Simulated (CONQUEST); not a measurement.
# SnS2 (Berndtite-2T) (P1) in CONQUEST: convergence with k mesh

Aim: find how far k mesh must go before the results for SnS2 (Berndtite-2T) settle, at PBE. This setting moves, with any that are tied to it; all else stays.

Everything below comes from runs of CONQUEST 1.3. Logs are shortened: lines on timing, memory, paths and dates and some standing lists are left out, and cuts for length are marked.

## (1) The cell of the first run

The typed cell holds 6 atoms: a = 3.639 Å, b = 5.868 Å, c = 6.303 Å, α = 90.00°, β = 90.00°, γ = 90.00°.

The cell isn't the ideal one: atoms moved at random.

## (2) With k mesh 1 × 1 × 1

Conquest_input reads:

```
IO.Title SnS2
IO.Coordinates coords.dat
IO.FractionalAtomicCoords T
IO.Iprint 2
IO.Iprint_init 1
General.NumberOfSpecies 2
General.PseudopotentialType hamann
AtomMove.TypeOfRun static
AtomMove.FullStress T
Grid.GridCutoff 120
DM.SolutionMethod diagon
Diag.MPMesh T
Diag.GammaCentred T
Diag.MPMeshX 1
Diag.MPMeshY 1
Diag.MPMeshZ 1
Diag.kT 0.00183747
minE.SCTolerance 1e-6
SC.MaxIters 100
IO.AtomChargeOutput T
%block ChemicalSpeciesLabel
1 118.710 Sn
2 32.070 S
%endblock
```

coords.dat reads:

```
    6.8767133675     0.0000000000     0.0000000000
    0.0000000000    11.0889128993     0.0000000000
    0.0000000000     0.0000000000    11.9108169421
6
  0.0025160000   0.9997060000   0.9981840000 1 T T T
  0.5025160000   0.9997060000   0.4981840000 1 T T T
  0.0036285000   0.7448910000   0.3278075000 2 T T T
  0.5036285000   0.7448910000   0.8278075000 2 T T T
  0.4988600000   0.2487360000   0.1694530000 2 T T T
  0.9988600000   0.2487360000   0.6694530000 2 T T T
```

Potentials or basis: PseudoDojo NC PBE, DZP, grid cutoff 120 Ha.

On the command line:

```console
OMP_NUM_THREADS=1 Conquest
```

What it wrote:

```text
Simulation cell dimensions:     6.8767 a0 x    11.0889 a0 x    11.9108 a0

      Atomic coordinates (a0)
         Atom         X         Y         Z  Species
            1    0.0173   11.0857   11.8892        1
            2    3.4557   11.0857    5.9338        1
            3    0.0250    8.2600    3.9045        2
            4    3.4633    8.2600    9.8599        2
            5    3.4305    2.7582    2.0183        2
            6    6.8689    2.7582    7.9737        2

         Monkhorst-Pack mesh:   1 x   1 x   1 gamma-centred
        This calculation includes non-local pseudopotentials,
         with a maximum core radius of      7.58370955

    Job title: SnS2
    Job to be run: static calculation

[... 5 lines left out ...]
      Using Fermi-Dirac smearing

    Integration grid size:     36 x   60 x   60

    Integration grid spacing:  0.191 a0 x 0.185 a0 x 0.199 a0

    Number of species:  2
    --------------------------------------------------------
    |   #  mass (au)  Charge (e)  SF Rad (a0)  NSF  Label  |
    --------------------------------------------------------
    |   1    118.710      14.000        7.941   18  Sn     |
    |   2     32.070       6.000        6.352   13  S      |
    --------------------------------------------------------
          SCF tolerance:                 0.00000100
          SCF iterations:               100

    The functional used will be GGA PBE96

           radial cut-off to be used is taken to be max PAO cut-off radius for this species:    7.583710

           greatest ang. mom. for making density from PAOs:  2

           radial cut-off to be used is taken to be max PAO cut-off radius for this species:    6.083497

           greatest ang. mom. for making density from PAOs:  2
    Minimum blocs/proc is     2025. Maximum blocs/proc is     2025
    set_atom_dens: In set_atomic_density, electrons :      52.000000000000
 matrix_size & matrix_size_padH =           88          88

    Screened ion int: energy:    -150.953405693798 Ha

    new_SC_potl: Starting.  Tolerance:  0.10000E-05

    PulayMixSC: Starting Pulay mixing, A_up =  0.500 A_dn =  0.500
    PulayMixSC: Spin non-polarised calculation.
          Harris-Foulkes Energy            :      -201.465092602110275 Ha
          (TS=0 as O(N) or entropic contribution is negligible)
          DFT Total Energy                 :      -201.170972311478522 Ha
          Total number of electrons        :        52.000000000000760
    PulayMixSC: Pulay iteration     1 residual:              0.36676E-02
          Harris-Foulkes Energy            :      -201.384445747884342 Ha
          GroundState Energy (E-(1/2)TS)   :      -201.384448151477244 Ha
          Free Energy (E-TS)               :      -201.384450555070146 Ha
          DFT Total Energy                 :      -201.281067323553913 Ha
          Total number of electrons        :        51.999999272245766
    PulayMixSC: Pulay iteration     2 residual:              0.18803E-02
          Harris-Foulkes Energy            :      -201.360920554542020 Ha
          (TS=0 as O(N) or entropic contribution is negligible)
          DFT Total Energy                 :      -201.346738530589647 Ha
          Total number of electrons        :        52.000000454710360
    PulayMixSC: Pulay iteration     3 residual:              0.90057E-03
          Harris-Foulkes Energy            :      -201.357631289990593 Ha
          (TS=0 as O(N) or entropic contribution is negligible)
          DFT Total Energy                 :      -201.356912132633568 Ha
          Total number of electrons        :        52.000000215720199
    PulayMixSC: Pulay iteration     4 residual:              0.32405E-03
          Harris-Foulkes Energy            :      -201.357700625428294 Ha
          (TS=0 as O(N) or entropic contribution is negligible)
          DFT Total Energy                 :      -201.357198214579626 Ha
          Total number of electrons        :        52.000000205698683
    PulayMixSC: Pulay iteration     5 residual:              0.12858E-03
          Harris-Foulkes Energy            :      -201.357579463119293 Ha
          (TS=0 as O(N) or entropic contribution is negligible)
          DFT Total Energy                 :      -201.357574637038340 Ha
          Total number of electrons        :        52.000000144147599
    PulayMixSC: Pulay iteration     6 residual:              0.21755E-04
          Harris-Foulkes Energy            :      -201.357578036221867 Ha
          (TS=0 as O(N) or entropic contribution is negligible)
          DFT Total Energy                 :      -201.357577850104917 Ha
          Total number of electrons        :        52.000000017090336
    PulayMixSC: Pulay iteration     7 residual:              0.56890E-05
          Harris-Foulkes Energy            :      -201.357577995040856 Ha
          (TS=0 as O(N) or entropic contribution is negligible)
          DFT Total Energy                 :      -201.357577983149639 Ha
          Total number of electrons        :        51.999999951378548
    PulayMixSC: Pulay iteration     8 residual:              0.11872E-05
          Harris-Foulkes Energy            :      -201.357577995670994 Ha
          (TS=0 as O(N) or entropic contribution is negligible)
          DFT Total Energy                 :      -201.357577993134356 Ha
          Total number of electrons        :        51.999999933076850
    PulayMixSC: Pulay iteration     9 residual:              0.41206E-06
    PulayMixSC: Reached SCF tolerance of  0.41206E-06 after      9 iterations
      | Number of electrons      =        52.000000
      |* band energy as 2Tr[K.H] =       -32.186706670921282 Ha
      |  screened ion-ion energy =      -150.953405693798402 Ha
      |  Ha correction           =         1.221079440278100 Ha
      |  XC correction           =       -19.438558589788222 Ha
      |* Harris-Foulkes energy   =      -201.357577995670994 Ha
      |* DFT total energy        =      -201.357577993134356 Ha
      |  estimated accuracy      =        -0.000000002536638 Ha

    force: Forces on atoms (Ha/a0)
    force:  Atom   X              Y              Z
    force:     1  -0.0006887846  -0.0061581357   0.0001208622
    force:     2  -0.0006887846  -0.0061581357   0.0001208622
    force:     3   0.0013567761  -0.0093867424   0.0171375025
    force:     4   0.0013567761  -0.0093867424   0.0171375025
    force:     5   0.0001655498   0.0154617042  -0.0177405584
    force:     6   0.0001655498   0.0154617042  -0.0177405584

    force: Maximum force :        0.01774056(Ha/a0) on atom         5 in z direction
    force: Force Residual:        0.01803586 Ha/a0
    force: Total stress:        -28.11159114    -0.06912274    -0.14159693 GPa
                            -0.06912274    -7.41698129    -1.72113624
                            -0.14159693    -1.72113624   -19.36663855
    force: Average pressure:     18.29840366 GPa

    force: Finished force
    get_E_and_F: Change in energy during last step of electronic optimisation: -0.63014E-09

    BIBLIOGRAPHY: Please consider citing the following references in the conquest.bib file

    CONQUEST:         Bowler2002pt, Miyazaki2004, Nakata2020
    Basis:            Bowler2019
    DM:               Bowler:2006xr
    Pseudopotentials: Hamann2013, Bowler2019
    XC functional:    Perdew1996
```

Run time: 24 s. Hardware: 1 thread of Intel Xeon 6975P-C (Granite Rapids), shared host; peak memory 0.76 GiB.

Results:

```yaml
Free_energy: -5479.2188 eV
Pressure: 18.3 GPa
Band_gap_on_the_k_mesh: 1.42 eV
Mulliken_charges: Sn +0.99; S -0.49, -0.50 e
```

## (3) With k mesh 2 × 1 × 1

Changes to Conquest_input since step 2:

```diff
@@ -13,3 +13,3 @@
 Diag.GammaCentred T
-Diag.MPMeshX 1
+Diag.MPMeshX 2
 Diag.MPMeshY 1
```

coords.dat is that of step 2.

Potentials or basis: PseudoDojo NC PBE, DZP, grid cutoff 120 Ha.

On the command line:

```console
OMP_NUM_THREADS=1 Conquest
```

It took 23 s on 1 thread of Intel Xeon 6975P-C (Granite Rapids), shared host; peak memory 0.76 GiB.

Results:

| Property | Result |
| --- | --- |
| Free energy | -5489.8175 eV |
| Pressure | 4.7 GPa |
| Largest force | 0.832 eV/Å |
| Band gap on the k mesh | 1.59 eV |
| Mulliken charges | Sn +0.89; S -0.44, -0.45 e |

## (4) With k mesh 3 × 2 × 2

Changes to Conquest_input since step 3:

```diff
@@ -13,5 +13,5 @@
 Diag.GammaCentred T
-Diag.MPMeshX 2
-Diag.MPMeshY 1
-Diag.MPMeshZ 1
+Diag.MPMeshX 3
+Diag.MPMeshY 2
+Diag.MPMeshZ 2
 Diag.kT 0.00183747
```

coords.dat is that of step 3.

On the command line:

```console
OMP_NUM_THREADS=1 Conquest
```

Wall time 26 s (1 thread of Intel Xeon 6975P-C (Granite Rapids), shared host); peak memory 0.76 GiB.

Results:

```yaml
Free_energy: -5490.3833 eV
Pressure: 5.5 GPa
Largest_force: 0.508 eV/Å
Band_gap_on_the_k_mesh: 1.44 eV
Mulliken_charges: Sn +0.85; S -0.42, -0.43 e
```

## (5) With k mesh 4 × 3 × 3

Changes to Conquest_input since step 4:

```diff
@@ -13,5 +13,5 @@
 Diag.GammaCentred T
-Diag.MPMeshX 3
-Diag.MPMeshY 2
-Diag.MPMeshZ 2
+Diag.MPMeshX 4
+Diag.MPMeshY 3
+Diag.MPMeshZ 3
 Diag.kT 0.00183747
```

coords.dat is that of step 4.

On the command line:

```console
OMP_NUM_THREADS=1 Conquest
```

Run time: 29 s. Hardware: 1 thread of Intel Xeon 6975P-C (Granite Rapids), shared host; peak memory 0.76 GiB.

Results (log left out):

```yaml
Free_energy: -5490.5495 eV
Pressure: 5.3 GPa
Largest_force: 0.504 eV/Å
Band_gap_on_the_k_mesh: 1.34 eV
Mulliken_charges: Sn +0.84; S -0.41, -0.43 e
```

## (6) With k mesh 5 × 4 × 3

Changes to Conquest_input since step 5:

```diff
@@ -13,4 +13,4 @@
 Diag.GammaCentred T
-Diag.MPMeshX 4
-Diag.MPMeshY 3
+Diag.MPMeshX 5
+Diag.MPMeshY 4
 Diag.MPMeshZ 3
```

coords.dat is that of step 5.

Potentials or basis: PseudoDojo NC PBE, DZP, grid cutoff 120 Ha.

On the command line:

```console
OMP_NUM_THREADS=1 Conquest
```

It took 32 s on 1 thread of Intel Xeon 6975P-C (Granite Rapids), shared host; peak memory 0.76 GiB.

The run converged. Its results:

```yaml
Free_energy: -5490.5935 eV
Pressure: 5.2 GPa
Largest_force: 0.527 eV/Å
Band_gap_on_the_k_mesh: 1.36 eV
Mulliken_charges: Sn +0.84; S -0.41, -0.43 e
```

## (7) With k mesh 6 × 4 × 4

Changes to Conquest_input since step 6:

```diff
@@ -13,5 +13,5 @@
 Diag.GammaCentred T
-Diag.MPMeshX 5
+Diag.MPMeshX 6
 Diag.MPMeshY 4
-Diag.MPMeshZ 3
+Diag.MPMeshZ 4
 Diag.kT 0.00183747
```

coords.dat is that of step 6.

On the command line:

```console
OMP_NUM_THREADS=1 Conquest
```

Wall time 43 s (1 thread of Intel Xeon 6975P-C (Granite Rapids), shared host); peak memory 0.75 GiB.

It converged, with:

```yaml
Free_energy: -5490.6056 eV
Pressure: 5.2 GPa
Largest_force: 0.532 eV/Å
Band_gap_on_the_k_mesh: 1.31 eV
Mulliken_charges: Sn +0.84; S -0.41, -0.43 e
```

## (8) With k mesh 7 × 5 × 4

Changes to Conquest_input since step 7:

```diff
@@ -13,4 +13,4 @@
 Diag.GammaCentred T
-Diag.MPMeshX 6
-Diag.MPMeshY 4
+Diag.MPMeshX 7
+Diag.MPMeshY 5
 Diag.MPMeshZ 4
```

coords.dat is that of step 7.

On the command line:

```console
OMP_NUM_THREADS=1 Conquest
```

It took 48 s on 1 thread of Intel Xeon 6975P-C (Granite Rapids), shared host; peak memory 0.76 GiB.

The run converged. Its results:

```yaml
Free_energy: -5490.6084 eV
Pressure: 5.2 GPa
Largest_force: 0.534 eV/Å
Band_gap_on_the_k_mesh: 1.31 eV
Mulliken_charges: Sn +0.84; S -0.41, -0.43 e
```

## (9) With k mesh 9 × 6 × 5

Changes to Conquest_input since step 8:

```diff
@@ -13,5 +13,5 @@
 Diag.GammaCentred T
-Diag.MPMeshX 7
-Diag.MPMeshY 5
-Diag.MPMeshZ 4
+Diag.MPMeshX 9
+Diag.MPMeshY 6
+Diag.MPMeshZ 5
 Diag.kT 0.00183747
```

coords.dat is that of step 8.

Potentials or basis: PseudoDojo NC PBE, DZP, grid cutoff 120 Ha.

On the command line:

```console
OMP_NUM_THREADS=1 Conquest
```

It took 69 s on 1 thread of Intel Xeon 6975P-C (Granite Rapids), shared host; peak memory 0.75 GiB.

It converged, with:

```
Free energy            : -5490.6098 eV
Pressure               : 5.2 GPa
Largest force          : 0.535 eV/Å
Band gap on the k mesh : 1.26 eV
Mulliken charges       : Sn +0.84; S -0.41, -0.43 e
```

## (10) With k mesh 11 × 7 × 6

Changes to Conquest_input since step 9:

```diff
@@ -13,5 +13,5 @@
 Diag.GammaCentred T
-Diag.MPMeshX 9
-Diag.MPMeshY 6
-Diag.MPMeshZ 5
+Diag.MPMeshX 11
+Diag.MPMeshY 7
+Diag.MPMeshZ 6
 Diag.kT 0.00183747
```

coords.dat is that of step 9.

On the command line:

```console
OMP_NUM_THREADS=1 Conquest
```

Run time: 97 s. Hardware: 1 thread of Intel Xeon 6975P-C (Granite Rapids), shared host; peak memory 0.76 GiB.

The run converged. Its results:

```yaml
Free_energy: -5490.6100 eV
Pressure: 5.2 GPa
Largest_force: 0.535 eV/Å
Band_gap_on_the_k_mesh: 1.28 eV
Mulliken_charges: Sn +0.84; S -0.41, -0.43 e
```

## (11) The series at a glance

```
    k mesh  energy less the tightest run, at zero smearing (meV/atom)  pressure (GPa)  largest force (eV/Å)  gap on the mesh (eV)  SCF cycles  CPU time (s)  peak memory (GiB)
 1 × 1 × 1                                                    1898.53           18.30                     -                 1.418           9            24               0.76
 2 × 1 × 1                                                     132.08            4.71                 0.832                 1.586           8            22               0.76
 3 × 2 × 2                                                      37.78            5.49                 0.508                 1.440           8            26               0.76
 4 × 3 × 3                                                      10.09            5.29                 0.504                 1.344           8            29               0.76
 5 × 4 × 3                                                       2.76            5.20                 0.527                 1.362           8            32               0.76
 6 × 4 × 4                                                       0.73            5.18                 0.532                 1.309           8            43               0.75
 7 × 5 × 4                                                       0.27            5.18                 0.534                 1.314           8            47               0.76
 9 × 6 × 5                                                       0.03            5.17                 0.535                 1.258           8            69               0.75
11 × 7 × 6                                                       0.00            5.17                 0.535                 1.283           8            97               0.76
```

Against the tightest run, the energy stays within 1 meV/atom from 6 × 4 × 4 on; the pressure stays within 0.1 GPa from 5 × 4 × 3 on; the largest force stays within 0.005 eV/Å from 6 × 4 × 4 on. Not settled before the last step: the gap on the mesh (to 0.01 eV). Meshes of other sizes hit other points, so gaps and Fermi surfaces needn't settle smoothly. The tightest run that finished is the yardstick and may itself not be fully converged.

Caveats: spin-orbit coupling is left out, which moves the levels of the heavy elements; an odd mesh through Γ misses points on the zone boundary, where band edges often lie; the basis of atomic orbitals isn't converged, which shifts pressures, moduli and gaps.
